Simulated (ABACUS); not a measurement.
Crystal: PtS.

```
CELL_PARAMETERS angstrom
3.49446 0.00000 0.00000
0.00000 3.49446 0.00000
0.00000 0.00000 6.11629
ATOMIC_POSITIONS crystal
Pt 0.00000 0.50000 0.00000
Pt 0.50000 0.00000 0.50000
S 0.00000 0.00000 0.25000
S 0.00000 0.00000 0.75000
```

The cell comes from a database or a generator and needn't be the stable form of this composition.

```yaml
Program: ABACUS 3.10.1
Task: single point
Functional: PBEsol
Potentials_or_basis: PseudoDojo NC SR 0.4.1 PBEsol standard
Cutoff: 1143 eV
Density_cutoff: 4572 eV
Basis: plane waves
k_mesh: 8 × 8 × 5
Occupations: fermi-dirac, width 0.05 eV
Spin: no spin polarisation
```

On this cell: pressure -3.2 GPa; largest force under 0.003 eV/Å; band gap on the k mesh 0.42 eV, direct.

The same run follows on a disturbed copy (atoms moved at random, drawn with an rms of 0.05 Å):

```xyz
4
Lattice="3.4945 0.0000 0.0000 0.0000 3.4945 0.0000 0.0000 0.0000 6.1163" Properties=species:S:1:pos:R:3 pbc="T T T"
Pt    0.1123    1.7994    0.0213
Pt    1.7274    0.0286    3.0617
S     0.0041   -0.0568    1.5447
S    -0.0660   -0.0155    4.6004
```

**Question.** What does the disturbed cell give?

**Answer.** The energy moves by +50.5 meV/atom; pressure -2.7 GPa; largest force 2.077 eV/Å; band gap on the k mesh 0.40 eV, direct.

Forces on the atoms (eV/Å):
```
Pt  -1.033 -1.784 -0.259
Pt  -0.567 -0.694  0.157
S    0.399  1.489  0.090
S    1.200  0.989  0.011
```

Stress tensor (GPa, compression positive):
```
-2.71 -0.44  2.17
-0.44 -2.10  1.41
 2.17  1.41 -3.18
```

Caveats: spin-orbit coupling is left out, which moves the levels of the heavy elements; an odd mesh through Γ misses points on the zone boundary, where band edges often lie.

Cost: of two timed runs behind this (PBEsol single point; inputs of 4 atoms), the shorter took 46 s of wall time and the longer 2.2 min, on 4 MPI ranks of Intel Xeon Platinum 8488C (Sapphire Rapids). Launch command: `OMP_NUM_THREADS=1 mpirun -np 4 abacus > log`. The hosts were shared with other jobs.
